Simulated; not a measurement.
## From a trial cell to the properties of LaRuSi

**The experiment.** The Crystallography Open Database holds a cell as deposited of tetragonal LaRuSi (space group P4/nmm), temperature not stated (1993): a, c = 4.211, 7.078 Å, 20.92 Å³/atom.

Computed with an electronic-structure code (plane waves, PAW, 500 eV cutoff): r²SCAN, scalar-relativistic, no spin polarisation, 8×8×4 k-mesh, Gaussian smearing of 0.05 eV; PAW files: the program's generated set soft_2.

The chain of runs began from a cell as deposited in COD, expanded in volume.

The start, 1 % over the database's volume:

```
CELL_PARAMETERS angstrom
4.22499 0.00000 0.00000
0.00000 4.22499 0.00000
0.00000 0.00000 7.10152
ATOMIC_POSITIONS crystal
La 0.50000 0.00000 0.67900
La 0.00000 0.50000 0.32100
Si 0.50000 0.00000 0.17500
Si 0.00000 0.50000 0.82500
Ru 0.00000 0.00000 0.00000
Ru 0.50000 0.50000 0.00000
```

The runs in order:

```
run        level  k-mesh                                   kind  V (Å³/atom)  P (GPa)  E − E(final) (meV/atom)  gap on the mesh (eV)
  1  PBE, 420 eV   6×6×4                 cell and atoms relaxed        21.63      0.0                        –                 metal
  2       r²SCAN   8×8×4  shape and atoms relaxed, volume fixed        21.63     -0.1                      0.0                 metal
  3       r²SCAN   8×8×4  shape and atoms relaxed, volume fixed        21.54      0.2                      0.0                 metal
  4       r²SCAN   8×8×4  shape and atoms relaxed, volume fixed        21.59      0.0                      0.0                 metal
```

The cell is relaxed to zero pressure at this level.

The final structure (symmetry read at 0.01 Å). Symmetry: P4/nmm, No. 129, tetragonal system. The conventional cell has a = 4.245 Å, b = 4.245 Å, c = 7.189 Å, α = 90.00°, β = 90.00°, γ = 90.00°. Around La (site symmetry 4mm) lie 4 Ru at 3.10 Å and 5 Si at 3.19 to 3.42 Å. Around Si (site symmetry 4mm) lie 4 Ru at 2.42 Å. Ru (site symmetry -4m2) is surrounded by 4 Si at 2.42 Å. (Shells end 15 % past the nearest neighbour.)

| atom | site | symmetry | x | y | z |
| --- | --- | --- | --- | --- | --- |
| La | 2c | 4mm | 0.5000 | 0.0000 | 0.6862 |
| Si | 2c | 4mm | 0.5000 | 0.0000 | 0.1624 |
| Ru | 2a | -4m2 | 0.0000 | 0.0000 | 0.0000 |

- At the final geometry the gap, band path included, is zero (metallic).
- Against the elements' standard states, run alike and uncorrected, the formation energy is -0.85 eV/atom.
- The runs in the table took roughly 8 core-minutes.

**Against experiment.** r²SCAN gives 4.245, 7.189 Å and 21.59 Å³/atom, +3.2 % in volume (+1.1 % in length) from the database's cell. The static lattice lacks zero-point motion and thermal expansion, so this level's own overestimate is larger than the figure.

These numbers lack spin–orbit coupling.
